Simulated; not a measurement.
BaAlSiH: the change of energy above lowest point with volume scale

Free energy against uniform scaling of the volume at fixed shape and fractions; periodic cell, basis, potentials, k mesh and filling as listed. The results are calculated, by an electronic-structure code.

The cell before it is scaled or strained (space group P3m1, No. 156):
```
cell vectors (Å)
   4.3342     0.0000     0.0000
  -2.1671     3.7536     0.0000
   0.0000     0.0000     5.2626
atoms (fractions of the cell vectors)
Ba  0.00000  0.00000  0.00040
Al  0.66667  0.33333  0.46520
Si  0.33333  0.66667  0.54230
H   0.66667  0.33333  0.13490
```

Settings of every row: functional PBE; dispersion none; potentials PAW; wave cutoff 500 eV; density cutoff 2000 eV; k mesh 5x5x3; k shift 0x0x0; occupations fixed; smearing width 0 eV; spin none; SCF threshold exponent -6.

Limits: typed digits lower the symmetry; no spin-orbit coupling, which can matter with elements this heavy; the cell comes from a prototype or a list of computed structures and needn't be the stable phase.

| row | volume scale | V (Å³/atom) | energy above lowest point (meV/atom) |
| --- | --- | --- | --- |
| 1 | 0.92 | 19.692 | ? |
| 2 | 0.9467 | 20.263 | 8 |
| 3 | 0.9733 | 20.833 | 1.1 |
| 4 | 1 | 21.404 | 0 |
| 5 | 1.0267 | 21.976 | 3.8 |
| 6 | 1.0533 | 22.545 | 11.9 |
| 7 | 1.08 | 23.116 | 23.8 |

Question: what energy above lowest point should row 1 give?

Worked fit of energy above lowest point. Take u = (V_r/V)^(2/3) − 1 with V_r = 21.69 Å³ an atom, which is twice the finite (Eulerian) strain; such expansions in the strain, on which the Birch-Murnaghan equation of state is built, carry the rest volume and the bulk modulus. The shown rows have u = 0.04641, 0.02724, 0.00889, -0.0087, -0.02545, -0.04156. Least squares give energy above lowest point = 1.3 − 217.8 × u + 7792 × u² meV/atom; a straight line predicts inner rows, each left out in turn, worse (root mean square 5.8 against 0.042 meV/atom). All shown rows lie on it to the printed digit. Its lowest point lies at u = 0.0140, or V = 21.24 Å³ an atom, and the curvature there gives the bulk modulus at fixed shape and fractions, B = (4/9)(1 + u)² E″(u)/V = 53.7 GPa. Letting shape and atoms relax would as a rule lower it, by much in layered, chain or molecular crystals. The withheld row has u = 0.06655, so the fit gives 1.3 − 217.8 × (0.06655) + 7792 × (0.06655)² = 21.3 meV/atom.

The calculation gave 21.4 meV/atom. The fit lies 0.1 meV/atom (0.42 % of the column's range) below it, one unit of the last digit. This row lies beyond the range of the fit.

Time and hardware: 7 timed runs behind this (inputs of 4 atoms) took 2.9 to 4.1 s of wall time each (median 3.1 s), on one thread (processor not recorded). The program was a development build.
